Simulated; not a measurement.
MnS: predicting SCF behaviour

We look at MnS: an experimental structure (space group P6_3mc), with 4 atoms per cell. Source: COD entry 9008871; it may be a high-temperature, high-pressure or metastable form.

```
CELL_PARAMETERS angstrom
3.97600 0.00000 0.00000
-1.98800 3.44332 0.00000
0.00000 0.00000 6.43200
ATOMIC_POSITIONS crystal
Mn 0.33333 0.66667 0.00000
Mn 0.66667 0.33333 0.50000
S 0.33333 0.66667 0.38500
S 0.66667 0.33333 0.88500
```

Atoms are numbered from 1 in the order listed.

Method: DFT, PBE, PAW, plane waves, scalar-relativistic.

| Setting | Value |
| --- | --- |
| Plane-wave cutoff | 420 eV |
| k-point mesh | 6×6×4 (Γ-centred) |
| Occupations | Gaussian smearing, 0.1 eV |
| Spin | collinear, starting moments Mn1 4.50, Mn2 4.50 μB |

Moments by site are taken inside atomic spheres; the rest lies between them.

The starting density is a sum of atomic densities. β is the mixing step of the charge; the magnetisation has a step of its own, which the program sets unless it is named.

Only one magnetic start was run, with no search, so the state need not be the lowest.

Default run: converged in 11 iterations, ferromagnetic, site moments Mn1 4.17, Mn2 4.17 μB, total 9.92 μB per cell, no gap on the k-mesh. The search for lower states is off, and runs that name a mixer don't switch to direct minimisation.

(1) Change to linear mixing, β 0.7, Kerker (limit 60 iterations). Does it converge, and to what?

(2) What happens with one k-point (Gamma), no switch to direct minimisation (limit 60 iterations)?

(3) Outcome with density-residual threshold 1e-3 eV?

(4) Rank these settings by the iterations they needed, fewest first.
A. Broyden, β 0.1, history 16, no preconditioner
B. MSR1 mixing, preconditioner Kerker
C. Broyden, β 0.4, magnetisation mixing 0.1
D. Anderson, β 0.2, history 12, no preconditioner

## Answers

(1) Not converged after 60 iterations. The run falls into a cycle of 2 steps and the residual stays around 8e+02 eV: the energy estimate swings by 140 eV, as each step overshoots and the next one undoes it.

(2) Converged in 12 iterations: free energy shifted by +1668 meV/atom, forces change by up to 0.042 eV/Å, pressure 11.1 GPa against 1.3, moments Mn1 3.93, Mn2 3.93, S3 0.42, S4 0.42 μB against Mn1 4.17, Mn2 4.17.

(3) Converged in 8 iterations: the same free energy, the program's other tests kept it going past the loose threshold, forces change by up to 0.001 eV/Å.

(4) B (11), D (12), A (14), C (18).

Time and hardware: 8 timed runs behind this (inputs of 4 atoms; 1 unconverged or failed) lasted 0.74 to 62 s of wall time each (median 6.5 s), on 2 threads of Arm Neoverse V1. Launch command: `dft run input.yaml --threads 2 --pin off --max-ram 5120MiB --backend cpu --events-out ev --progress --plain --runs-dir out`. The hosts were shared, and the program was a development build.
